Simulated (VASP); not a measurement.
# Li2Se (Fm-3m) in VASP: further runs

One crystal, Li2Se, is run at these levels: LDA; tasks: single point.

Program: VASP 6.6.1. These are calculated values, not measurements. Logs are shortened: lines on timing, memory, paths and dates and some standing lists are left out, and cuts for length are marked.

## Step 1: The structure

Symmetry: Fm-3m, No. 225, cubic system. Conventional cell: a = 6.005 Å, b = 6.005 Å, c = 6.005 Å, α = 90.00°, β = 90.00°, γ = 90.00°. Se (site symmetry m-3m) has 8 Li at 2.60 Å as nearest neighbours. Li (site symmetry -43m) has 4 Se at 2.60 Å as nearest neighbours.

## Step 2: Single point, LDA

INCAR

```
PREC = Accurate
ENCUT = 520
EDIFF = 1E-6
ISMEAR = 0
SIGMA = 0.05
LREAL = False
LASPH = True
NELM = 80
ALGO = Fast
ISIF = 2
LWAVE = False
LCHARG = False
```

KPOINTS

```
regular mesh
0
Gamma
  8 8 8
```

POSCAR

```
Li2Se
1.0
    0.0000000000      3.0025000000      3.0025000000
    3.0025000000      0.0000000000      3.0025000000
    3.0025000000      3.0025000000      0.0000000000
Se Li
1 2
Direct
    0.0000000000      0.0000000000      0.0000000000
    0.7500000000      0.7500000000      0.7500000000
    0.2500000000      0.2500000000      0.2500000000
```

Potentials or basis: VASP PAW LDA potentials, release 54 (Se, Li_sv).

Launch:

```sh
$ cat potpaw_LDA.54/Se/POTCAR potpaw_LDA.54/Li_sv/POTCAR > POTCAR
$ mpirun -np 1 vasp_std > vasp.out
```

OUTCAR:

```text
PREC = Accurate
   ENCUT = 520
   EDIFF = 1E-6
   ISMEAR = 0
   LREAL = False
   LASPH = True
   NELM = 80
   ISIF = 2

 ion  position               nearest neighbor table
   1  0.000  0.000  0.000-   2 2.60   3 2.60   2 2.60   2 2.60   2 2.60   3 2.60   3 2.60   3 2.60

   2  0.750  0.750  0.750-   1 2.60   1 2.60   1 2.60   1 2.60
   3  0.250  0.250  0.250-   1 2.60   1 2.60   1 2.60   1 2.60

  LATTYP: Found a face centered cubic cell.
 ALAT       =     6.0050000000

  Lattice vectors:

 A1 = (   0.0000000000,   3.0025000000,   3.0025000000)
 A2 = (   3.0025000000,   0.0000000000,   3.0025000000)
 A3 = (   3.0025000000,   3.0025000000,   0.0000000000)

Analysis of symmetry for initial positions (statically):
=====================================================================
 Subroutine PRICEL returns:
 Original cell was already a primitive cell.

 Routine SETGRP: Setting up the symmetry group for a
 face centered cubic supercell.

 Subroutine GETGRP returns: Found 48 space group operations
 (whereof 48 operations were pure point group operations)
 out of a pool of 48 trial point group operations.

The static configuration has the point symmetry O_h .

Analysis of symmetry for dynamics (positions and initial velocities):
=====================================================================
 Subroutine PRICEL returns:
 Original cell was already a primitive cell.

 Routine SETGRP: Setting up the symmetry group for a
 face centered cubic supercell.

 Subroutine GETGRP returns: Found 48 space group operations
 (whereof 48 operations were pure point group operations)
 out of a pool of 48 trial point group operations.

The dynamic configuration has the point symmetry O_h .

 Subroutine INISYM returns: Found 48 space group operations
 (whereof 48 operations are pure point group operations),
 and found     1 'primitive' translations

----------------------------------------------------------------------------------------

                                     Primitive cell

  volume of cell :      54.1351

  direct lattice vectors                    reciprocal lattice vectors
     0.000000000  3.002500000  3.002500000    -0.166527893  0.166527893  0.166527893
     3.002500000  0.000000000  3.002500000     0.166527893 -0.166527893  0.166527893
     3.002500000  3.002500000  0.000000000     0.166527893  0.166527893 -0.166527893

  length of vectors
     4.246176221  4.246176221  4.246176221     0.288434772  0.288434772  0.288434772

  position of ions in fractional coordinates (direct lattice)
     0.000000000  0.000000000  0.000000000
     0.750000000  0.750000000  0.750000000
     0.250000000  0.250000000  0.250000000

  ion indices of the primitive-cell ions
   primitive index   ion index
                 1           1
                 2           2
                 3           3

----------------------------------------------------------------------------------------

 KPOINTS: regular mesh

Automatic generation of k-mesh.
 Grid dimensions read from file:
 generate k-points for:    8    8    8

 Generating k-lattice:

  Cartesian coordinates                     Fractional coordinates (reciprocal lattice)
    -0.020815987  0.020815987  0.020815987     0.125000000  0.000000000  0.000000000
     0.020815987 -0.020815987  0.020815987     0.000000000  0.125000000  0.000000000
     0.020815987  0.020815987 -0.020815987     0.000000000  0.000000000  0.125000000

  Length of vectors
     0.036054347  0.036054347  0.036054347

  Shift w.r.t. Gamma in fractional coordinates (k-lattice)
     0.000000000  0.000000000  0.000000000

 Subroutine IBZKPT returns following result:
 ===========================================

 Found     29 irreducible k-points:

 Following reciprocal coordinates:
            Coordinates               Weight
  0.000000  0.000000  0.000000      1.000000
  0.125000  0.000000  0.000000      8.000000
  0.250000  0.000000  0.000000      8.000000
  0.375000  0.000000  0.000000      8.000000
  0.500000  0.000000  0.000000      4.000000
  0.125000  0.125000  0.000000      6.000000
[... 16 lines left out ...]
  0.500000  0.250000  0.125000     48.000000
 -0.375000  0.250000  0.125000     24.000000
 [... further k-points ...]
   k-points           NKPTS =     29   k-points in BZ     NKDIM =     29   number of bands    NBANDS=     10
   number of dos      NEDOS =    301   number of ions     NIONS =      3
   total plane-waves  NPLWV =  32768
   dimension x,y,z NGX =    32 NGY =   32 NGZ =   32
   dimension x,y,z NGXF=    64 NGYF=   64 NGZF=   64
   ions per type =               1   2
   NGX,Y,Z   is equivalent  to a cutoff of  12.53, 12.53, 12.53 a.u.
   NGXF,Y,Z  is equivalent  to a cutoff of  25.06, 25.06, 25.06 a.u.
 SYSTEM =  unknown system
   PREC   = accura    normal or accurate (medium, high low for compatibility)
   ISTART =      0    job   : 0-new  1-cont  2-samecut
   ICHARG =      2    charge: 1-file 2-atom 10-const
   ISPIN  =      1    spin polarized calculation?
   LNONCOLLINEAR =      F non collinear calculations
   LSORBIT =      F    spin-orbit coupling
   LASPH  =      T    aspherical Exc in radial PAW
   ENCUT  =  520.0 eV  38.22 Ry    6.18 a.u.   7.90  7.90  7.90*2*pi/ulx,y,z
   NELM   =     80;   NELMIN=  2; NELMDL= -5     # of ELM steps
   EDIFF  = 0.1E-05   stopping-criterion for ELM
   LREAL  =      F    real-space projection
   EDIFFG = 0.1E-04   stopping-criterion for IOM
   NSW    =      0    number of steps for IOM
   IBRION =     -1    ionic relax: 0-MD 1-quasi-New 2-CG
   NFREE  =      0    steps in history (QN), initial steepest desc. (CG)
   ISIF   =      2    stress and relaxation
   ISYM   =      2    0-nonsym 1-usesym 2-fastsym
   POTIM  = 0.5000    time-step for ionic-motion
   TEBEG  =    0.0;   TEEND  =   0.0 temperature during run
   PSTRESS=    0.0 pullay stress
   NELECT =      12.0000    total number of electrons
   NUPDOWN=      -1.0000    fix difference up-down
   EMIN   =  10.00;   EMAX   =-10.00  energy-range for DOS
   EFERMI =   0.00;   METHOD = LEGACY
   ISMEAR =     0;   SIGMA  =   0.05  broadening in eV -4-tet -1-fermi 0-gaus
   EFERMI_NEDOS =   21; number of points for ismear=-14 and -15
   IALGO  =     68    algorithm
   IMIX   =      4    mixing-type and parameters
     AMIX     =   0.40;   BMIX     =  1.00
     AMIX_MAG =   1.60;   BMIX_MAG =  1.00
  volume/ion in A,a.u.               =      18.05       121.77
  Fermi-wavevector in a.u.,A,eV,Ry     =   0.990776  1.872296 13.355989  0.981637
  Thomas-Fermi vector in A             =   2.122471
   LORBIT       =      0    0 simple, 1 ext, 2 COOP (PROOUT), +10 PAW based schemes
   GGA     = CA    functional components
   LHFCALC =     F    Hartree Fock is set to
   AEXX    =    0.0000 exact exchange contribution
   IVDW    =     0    specifies the selected vdW correction
   LEPSILON=     F    determine dielectric tensor
   LRPA    =     F    only Hartree local field effects (RPA)
 non-spin polarized calculation
 RMM-DIIS sequential band-by-band and
 Gauss-broadening in eV      SIGMA  =   0.05
  energy-cutoff  :      520.00
  volume of cell :       54.14
 maximum number of plane-waves:      1475
   NGX = 15   NGY = 15   NGZ = 15

 number of electron      12.0000013 magnetization

 Free energy of the ion-electron system (eV)
  ---------------------------------------------------
  ext. energy  EPLUGINS =         0.00000000
  ---------------------------------------------------
  free energy    TOTEN  =       -12.14766980 eV

  energy without entropy =      -12.14766980  energy(sigma->0) =      -12.14766980

 E-fermi :   1.1889     XC(G=0):  -8.5378

 val. band max:        0.9745951605   @ k =   0.0000   0.0000   0.0000
 cond. band min:       3.7811018793   @ k =   0.5000   0.5000   0.0000
 fundamental gap:      2.8065067188
 Fermi energy:         1.1888597585

 k-point     1 :       0.0000    0.0000    0.0000
  band No.  band energies     occupation
      1     -42.7567      2.00000
      2     -42.7296      2.00000
      3     -10.4430      2.00000
      4       0.9746      2.00000
      5       0.9746      2.00000
      6       0.9746      2.00000
      7       4.1864      0.00000
      8       6.4434      0.00000
      9       6.4434      0.00000
     10       6.4434      0.00000

 k-point     2 :       0.1250    0.0000    0.0000
  band No.  band energies     occupation
      1     -42.7556      2.00000
      2     -42.7305      2.00000
      3     -10.3954      2.00000
      4       0.3065      2.00000
      5       0.8799      2.00000
      6       0.8799      2.00000
      7       4.6822      0.00000
      8       6.6732      0.00000
      9       6.6732      0.00000
     10       6.8181      0.00000

 k-point     3 :       0.2500    0.0000    0.0000
  band No.  band energies     occupation
      1     -42.7525      2.00000
      2     -42.7333      2.00000
      3     -10.2744      2.00000
      4      -0.8101      2.00000
      5       0.6775      2.00000
      6       0.6775      2.00000
      7       5.3398      0.00000
      8       6.9886      0.00000
      9       6.9886      0.00000
     10       7.7174      0.00000
[... 248 lines left out ...]
 k-point    23 :       0.5000    0.2500    0.1250
  band No.  band energies     occupation
      1     -42.7468      2.00000
      2     -42.7385      2.00000
      3     -10.0762      2.00000
      4      -1.4480      2.00000
      5      -0.3179      2.00000
      6       0.1717      2.00000
      7       6.0044      0.00000
      8       6.8255      0.00000
      9       8.0907      0.00000
     10       8.6097      0.00000

 k-point    24 :      -0.3750    0.2500    0.1250
  band No.  band energies     occupation
      1     -42.7426      2.00000
      2     -42.7426      2.00000
      3     -10.0297      2.00000
      4      -1.6660      2.00000
      5      -0.3472      2.00000
      6       0.0251      2.00000
      7       6.2510      0.00000
      8       6.5803      0.00000
      9       8.4767      0.00000
     10       9.2156      0.00000

 [... further k-points ...]

------------------------ aborting loop because EDIFF is reached ----------------------------------------

  FORCE on cell =-STRESS in cart. coord.  units (eV):
  Direction    XX          YY          ZZ          XY          YZ          ZX
  --------------------------------------------------------------------------------------
  -------------------------------------------------------------------------------------
  Total       -0.8742109     -0.8742109     -0.8742109      0.0000000     -0.0000000      0.0000000
  in kB      -25.8730576    -25.8730576    -25.8730576      0.0000000     -0.0000000      0.0000000
  external PRESSURE =     -25.8730576 kB  Pullay stress =       0.0000000 kB

 VOLUME and BASIS-vectors are now :
 -----------------------------------------------------------------------------
  energy-cutoff  :      520.00
  volume of cell :       54.14
      direct lattice vectors                 reciprocal lattice vectors
     0.000000000  3.002500000  3.002500000    -0.166527893  0.166527893  0.166527893
     3.002500000  0.000000000  3.002500000     0.166527893 -0.166527893  0.166527893
     3.002500000  3.002500000  0.000000000     0.166527893  0.166527893 -0.166527893

 POSITION                                       TOTAL-FORCE (eV/Angst)
 -----------------------------------------------------------------------------------
      0.00000      0.00000      0.00000        -0.000000     -0.000000     -0.000000
      4.50375      4.50375      4.50375        -0.000000      0.000000      0.000000
      1.50125      1.50125      1.50125         0.000000      0.000000     -0.000000
 -----------------------------------------------------------------------------------
    total drift:                                0.000000     -0.000000      0.000000

  FREE ENERGIE OF THE ION-ELECTRON SYSTEM (eV)
  ---------------------------------------------------
  free  energy   TOTEN  =       -12.1476698002 eV

  energy  without entropy=      -12.1476698002  energy(sigma->0) =      -12.14766980
```

Wall time 26 s (1 thread of Intel Xeon Platinum 8259CL at 2.50GHz (Skylake/Cascade Lake), shared host); peak memory 0.15 GiB.

What came out:

```
Free energy            : -12.1477 eV
Band gap on the k mesh : 2.81 eV, indirect (least direct gap 3.21 eV)
```

Caveat: the cutoff is under 1.25 times the usual one of these potentials, so pressure, stress and relaxed cells hold a basis-set (Pulay) error. A k mesh can miss the band edges.

## Step 3: Single point, LDA

run.py

```python
from ase.calculators.vasp import Vasp
from ase.dft.bandgap import bandgap
from ase.io import read

atoms = read('Li2Se.xyz')
calc = Vasp(
    directory='calc',
    xc='lda',
    pp='LDA',
    setups='recommended',
    pp_version='54',
    prec='Accurate',
    encut=520,
    ediff=1e-06,
    ismear=0,
    sigma=0.05,
    lreal=False,
    lasph=True,
    nelm=60,
    algo='Fast',
    isif=2,
    lwave=False,
    lcharg=True,
    lelf=True,
    lvhar=True,
    kpts=[8, 8, 8],
    gamma=True,
    nbands=13,
)
atoms.calc = calc

print('energy (eV):', atoms.get_potential_energy())
print('free energy (eV):', atoms.get_potential_energy(force_consistent=True))
print('forces (eV/A):')
print(atoms.get_forces())
print('stress (eV/A^3, Voigt):', atoms.get_stress())
print('Fermi level (eV):', calc.get_fermi_level())
gap, top, bottom = bandgap(calc)
print('band gap (eV):', gap, 'from (spin, k, band)', top, 'to', bottom)
```

Li2Se.xyz

```xyz
3
Lattice="0.0000000000 3.0025000000 3.0025000000 3.0025000000 0.0000000000 3.0025000000 3.0025000000 3.0025000000 0.0000000000" Properties=species:S:1:pos:R:3 pbc="T T T"
Se     0.0000000000      0.0000000000      0.0000000000
Li     4.5037500000      4.5037500000      4.5037500000
Li     1.5012500000      1.5012500000      1.5012500000
```

Potentials or basis: VASP PAW LDA potentials, release 54 (Se, Li_sv).

Launch:

```sh
$ python run.py
```

Wall time 40 s (1 thread of Intel Xeon Platinum 8259CL at 2.50GHz (Skylake/Cascade Lake), shared host); peak memory 0.16 GiB.

Results (log left out):

```yaml
Free_energy: -12.1477 eV
Band_gap_on_the_k_mesh: 2.81 eV, indirect (least direct gap 3.21 eV)
```

Levels at points of the mesh, in eV from the valence-band top:
| k point | band 4 | band 5 | band 6 | band 7 | band 8 | band 9 |
| --- | --- | --- | --- | --- | --- | --- |
| (0.00, 0.00, 0.00) | 0.00 | 0.00 | 0.00 | 3.21 | 5.47 | 5.47 |
| (0.50, 0.00, 0.00) | -2.93 | -0.54 | -0.54 | 4.98 | 5.82 | 5.82 |
| (0.50, 0.50, 0.00) | -2.28 | -1.47 | -1.47 | 2.81 | 6.11 | 10.10 |

Caveat: the cutoff is under 1.25 times the usual one of these potentials, so pressure, stress and relaxed cells hold a basis-set (Pulay) error.

## Step 4: The reference run

An earlier run on the cell as given: functional PBE; potentials or basis VASP PAW PBE potentials, release 64 (Se, Li_sv); cutoff 520 eV; k mesh 8 × 8 × 8; occupations fermi-dirac, width 0.05 eV; no spin polarisation.

- Band gap on the k mesh: 2.97 eV, indirect (least direct gap 3.39 eV)
